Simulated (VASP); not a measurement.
# InP: X-ray absorption by the Bethe-Salpeter equation

InP, F-43m (no. 216), 2 atoms in the cell. PBE, X-ray absorption, Bethe-Salpeter equation; PAW potentials P_GW, In_d_GW (PBE set).

Element with the hole: P; Shell: 2p.

## Input

INCAR.step1:
```
SYSTEM = InP
ALGO = Normal
EDIFF = 1E-8
ENCUT = 300
GGA = PE
ISMEAR = 0
LASPH = .True.
LCHARG = .False.
LWAVE = .True.
PREC = Normal
SIGMA = 0.01
```

INCAR.step2, as INCAR.step1 but for:
```
- ALGO = Normal
+ ALGO = Exact
+ ISTART = 1
+ LOPTICS = .True.
+ NBANDS = 69
+ NELM = 1
```

INCAR.step3:
```
SYSTEM = InP
ALGO = EVGW0
EDIFF = 1E-8
ENCUT = 300
ENCUTGW = 200
GGA = PE
ISMEAR = 0
ISTART = 1
KPAR = 4
LASPH = .True.
LCHARG = .False.
LWAVE = .True.
NBANDS = 72
NBANDSGW = 29
NELMGW = 1
NOMEGA = 48
PREC = Normal
PRECFOCK = Fast
SIGMA = 0.01
```

INCAR.step4:
```
SYSTEM = InP
ALGO = BSE
ANTIRES = 0
CH_AMPLIFICATION = 1000.0
CLL = 1
CLN = 2
CLNT = 1
CSHIFT = 0.3
EDIFF = 1E-8
ENCUT = 300
ENCUTGW = 200
GGA = PE
IBSE = 2
ICORELEVEL = 2
ISMEAR = 0
ISTART = 1
LASPH = .True.
LCHARG = .False.
LWAVE = .False.
NBANDS = 72
NBANDSO = 0
NBANDSV = 20
PREC = Normal
PRECFOCK = Fast
SIGMA = 0.01
```

KPOINTS:
```
Automatic mesh
0
Gamma
  6 6 6
  0 0 0
```

POSCAR:
```
InP
1.0
    0.0000000000      2.9305000000      2.9305000000
    2.9305000000      0.0000000000      2.9305000000
    2.9305000000      2.9305000000      0.0000000000
P In
1 1
Direct
    0.7500000000      0.7500000000      0.7500000000
    0.0000000000      0.0000000000      0.0000000000
```

Commands (each step's output is kept before the next begins):
```
cat potpaw_PBE.64/P_GW/POTCAR potpaw_PBE.64/In_d_GW/POTCAR > POTCAR
cp INCAR.step1 INCAR
mpirun -np 4 vasp_std > vasp.out
cp INCAR.step2 INCAR
mpirun -np 4 vasp_std > vasp.out
cp INCAR.step3 INCAR
mpirun -np 4 vasp_std > vasp.out
cp INCAR.step4 INCAR
mpirun -np 4 vasp_std > vasp.out
```

## Result

- Onset on the program's own scale (eV): 129.1
- Main peak above the onset (eV): 14.4

Peaks of the broadened spectrum:

| Above the onset (eV) | Height relative to the largest peak |
|---|---|
| 1.3 | 0.40 |
| 4.1 | 0.35 |
| 7.5 | 0.48 |
| 10.7 | 0.89 |
| 14.4 | 1.00 |
| 18.5 | 0.91 |

Spectrum, largest value 1:

| Energy from the onset (eV) | Intensity |
|---|---|
| -3 | 0.01 |
| -2 | 0.02 |
| -1 | 0.05 |
| 0 | 0.19 |
| 1 | 0.38 |
| 2 | 0.35 |
| 3 | 0.32 |
| 4 | 0.35 |
| 5 | 0.33 |
| 6 | 0.37 |
| 7 | 0.47 |
| 8 | 0.47 |
| 9 | 0.51 |
| 10 | 0.79 |
| 11 | 0.87 |
| 12 | 0.64 |
| 13 | 0.61 |
| 14 | 0.93 |
| 15 | 0.91 |
| 16 | 0.72 |
| 17 | 0.82 |
| 18 | 0.88 |
| 19 | 0.87 |
| 20 | 0.78 |

The onset is where the spectrum, broadened by 0.6 eV, first reaches half the height of its first peak; its absolute energy rests on the level of a frozen core, so only differences between like runs count.

VASP 6.6.1 took 1894 s on 4 cores (Intel Xeon Platinum 8259CL @ 2.50GHz (Skylake/Cascade Lake)), a shared host.
